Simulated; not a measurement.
Density of states of ZnNi (P4/mmm, a = 2.669 Å, b = 2.669 Å, c = 3.221 Å, α = 90.00°, β = 90.00°, γ = 90.00°), in states per eV and primitive cell, averaged over bins of 0.3 eV. Method: DFT PBEsol, scalar-relativistic, plane waves, PAW.

Cutoff 420 eV; k points 16×16×14 on the computed 2-atom cell (Γ-centred); Gaussian smearing, width 0.10 eV; no spin polarisation.

The cell is relaxed at this level. The states (both spins) are summed by tetrahedra on a 24×24×21 mesh at the self-consistent density. Energies are bin centres; the table starts no lower than −8 eV and ends at 6 eV, or lower where the solved bands end.

It is a metal at this level.

| E − E_F (eV) | total | Ni 3d | Zn 3d | Ni 4s | Zn 4s |
| --- | --- | --- | --- | --- | --- |
| -7.90 | 2.04 | 0.06 | 1.48 | 0.22 | 0.27 |
| -7.60 | 6.65 | 0.16 | 5.96 | 0.29 | 0.22 |
| -7.30 | 9.08 | 0.23 | 8.59 | 0.09 | 0.12 |
| -7.00 | 9.61 | 0.18 | 9.27 | 0.04 | 0.09 |
| -6.70 | 5.52 | 0.07 | 5.25 | 0.07 | 0.12 |
| -6.40 | 1.01 | 0.03 | 0.76 | 0.10 | 0.12 |
| -6.10 | 0.47 | 0.03 | 0.18 | 0.10 | 0.15 |
| -5.80 | 0.48 | 0.05 | 0.14 | 0.10 | 0.18 |
| -5.50 | 0.49 | 0.07 | 0.10 | 0.12 | 0.18 |
| -5.20 | 0.48 | 0.09 | 0.08 | 0.12 | 0.17 |
| -4.90 | 0.49 | 0.11 | 0.07 | 0.12 | 0.17 |
| -4.60 | 0.51 | 0.14 | 0.06 | 0.12 | 0.17 |
| -4.30 | 0.58 | 0.20 | 0.07 | 0.11 | 0.18 |
| -4.00 | 0.78 | 0.31 | 0.09 | 0.09 | 0.24 |
| -3.70 | 0.80 | 0.37 | 0.08 | 0.11 | 0.19 |
| -3.40 | 0.80 | 0.43 | 0.06 | 0.14 | 0.10 |
| -3.10 | 1.39 | 0.90 | 0.06 | 0.20 | 0.07 |
| -2.80 | 1.96 | 1.39 | 0.07 | 0.20 | 0.06 |
| -2.50 | 2.72 | 2.28 | 0.09 | 0.10 | 0.05 |
| -2.20 | 5.11 | 4.46 | 0.13 | 0.05 | 0.06 |
| -1.90 | 3.18 | 2.80 | 0.06 | 0.02 | 0.03 |
| -1.60 | 2.52 | 2.34 | 0.05 | 0.02 | 0.01 |
| -1.30 | 4.94 | 4.69 | 0.09 | 0.05 | 0.04 |
| -1.00 | 6.50 | 6.12 | 0.12 | 0.08 | 0.07 |
| -0.70 | 2.07 | 1.79 | 0.03 | 0.09 | 0.07 |
| -0.40 | 0.95 | 0.69 | 0.02 | 0.08 | 0.06 |
| -0.10 | 0.59 | 0.34 | 0.01 | 0.07 | 0.06 |
| 0.20 | 0.58 | 0.30 | 0.01 | 0.08 | 0.06 |
| 0.50 | 0.96 | 0.52 | 0.01 | 0.17 | 0.06 |
| 0.80 | 0.76 | 0.34 | 0.01 | 0.14 | 0.07 |
| 1.10 | 0.64 | 0.23 | 0.01 | 0.11 | 0.07 |
| 1.40 | 0.56 | 0.17 | 0.01 | 0.09 | 0.07 |
| 1.70 | 0.50 | 0.13 | 0.01 | 0.08 | 0.06 |
| 2.00 | 0.45 | 0.10 | 0.00 | 0.06 | 0.06 |
| 2.30 | 0.40 | 0.08 | 0.00 | 0.05 | 0.05 |
| 2.60 | 0.36 | 0.06 | 0.00 | 0.04 | 0.04 |
| 2.90 | 0.32 | 0.05 | 0.00 | 0.04 | 0.03 |
| 3.20 | 0.30 | 0.04 | 0.00 | 0.03 | 0.04 |
| 3.50 | 0.45 | 0.08 | 0.00 | 0.06 | 0.12 |
| 3.80 | 0.57 | 0.09 | 0.01 | 0.12 | 0.15 |
| 4.10 | 0.59 | 0.08 | 0.01 | 0.14 | 0.14 |
| 4.40 | 0.61 | 0.07 | 0.01 | 0.14 | 0.12 |
| 4.70 | 0.58 | 0.05 | 0.00 | 0.12 | 0.10 |
| 5.00 | 0.56 | 0.05 | 0.00 | 0.10 | 0.09 |
| 5.30 | 0.64 | 0.05 | 0.00 | 0.10 | 0.13 |
| 5.60 | 0.70 | 0.05 | 0.00 | 0.11 | 0.13 |

The columns after the total are the Löwdin projections on the occupied valence shells of the potentials. The rest of the total lies in shells that are empty in the free atom, which aren't projected, and between the atoms.

A ferromagnetic start lost its moments in a first run, so spin was left out; other magnetic orders weren't tried.

Run times: 3 timed runs behind this needed 0.83 to 47 s of wall time each, on 1 to 4 threads of Arm Neoverse V1 (where recorded). Of these: PBEsol single point, 47 s on one thread. Launch command of the longest: `dft run input.yaml --threads 1 --pin off --max-ram 2560MiB --backend cpu --events-out ev --progress --plain --runs-dir out`. Some hosts were shared with other jobs. The program was a development build.
